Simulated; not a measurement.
# How much do the gradients of Tl₂S depend on the method?

Cell: an entry of the Crystallography Open Database (COD), ions relaxed with PBE at fixed cell.

```cif
data_Tl2S
_symmetry_space_group_name_H-M 'R3:H'
_symmetry_Int_Tables_number 146
_cell_length_a 12.1500
_cell_length_b 12.1500
_cell_length_c 18.1900
_cell_angle_alpha 90.000
_cell_angle_beta 90.000
_cell_angle_gamma 120.000
loop_
_atom_site_label
_atom_site_type_symbol
_atom_site_symmetry_multiplicity
_atom_site_Wyckoff_symbol
_atom_site_fract_x
_atom_site_fract_y
_atom_site_fract_z
Tl1 Tl 9 b 0.4585 0.8674 0.5897
Tl4 Tl 9 b 0.8027 0.5756 0.5695
Tl7 Tl 9 b 0.1412 0.2404 0.5661
Tl10 Tl 9 b 0.5766 0.7737 0.7727
Tl13 Tl 9 b 0.2044 0.0806 0.4175
Tl16 Tl 9 b 0.2014 0.0769 0.7517
S19 S 3 a 0.0000 0.0000 0.0375
S20 S 3 a 0.0000 0.0000 0.3060
S21 S 3 a 0.0000 0.0000 0.6382
S22 S 9 b 0.6685 0.9928 0.3597
S25 S 9 b 0.3329 0.9914 0.6478
```

One atom of each set is listed; the run and its k-mesh use a cell of 27 atoms with edges of 9.27, 9.27, 9.27 Å.

First run. Computed with an electronic-structure code: DFT, PBE, plane waves and PAW, scalar-relativistic, 420 eV cutoff, Γ-centred 3×3×3 k-points, Fermi–Dirac smearing 0.02 eV.

```csv
site,V_zz (10²¹ V/m²),η
Tl1,-12.97,0.48
Tl4,-9.39,0.91
Tl7,12.04,0.62
Tl10,10.53,0.77
Tl13,-11.80,0.72
Tl16,-12.65,0.64
S19,-1.34,0.00
S20,-1.38,0.00
S21,-0.88,0.00
S22,-1.85,0.41
S25,-1.47,0.27
```

Second run. The same atoms and settings, except that the functional is r2SCAN and the cutoff is 500 eV.

(1) Given the first result, estimate the second.

## Answers

(1) 

```tsv
site	V_zz	η	change of V_zz
Tl1	-14.21	0.47	-1.24
Tl4	-10.59	0.86	-1.20
Tl7	12.97	0.69	+0.93
Tl10	11.47	0.85	+0.94
Tl13	-13.16	0.65	-1.36
Tl16	-13.94	0.62	-1.29
S19	-1.41	0.00	-0.07
S20	-1.45	0.00	-0.07
S21	-0.99	0.00	-0.11
S22	-2.02	0.39	-0.17
S25	-1.54	0.30	-0.07
```

The largest change of V_zz is on Tl13, from -11.80 to -13.16. In per cent, |V_zz| changes by +8 to +13 on Tl, +5 to +13 on S (all sites that start above 0.5).

For the first run: Spin–orbit coupling is left out, which by the program's warning shifts gradients at and beside Tl by some per cent, and by up to a factor of two. With a gap of 1.0 eV on this mesh, small gradients can still move by 0.1 × 10²¹ V/m² or more as the k-mesh gets denser.
For the second run: Spin–orbit coupling is left out, which by the program's warning shifts gradients at and beside Tl by some per cent, and by up to a factor of two.

Run times: of two timed runs behind this (inputs of 27 atoms), the shorter took 4.3 min of wall time and the longer 4.5 min, on one thread of Intel Xeon Platinum 8259CL (Skylake/Cascade Lake). Launch command: `dft run input.yaml --threads 1 --pin off --max-ram 3072MiB --backend cpu --events-out ev --progress --plain --runs-dir out`. The hosts were shared, and the program was a development build.
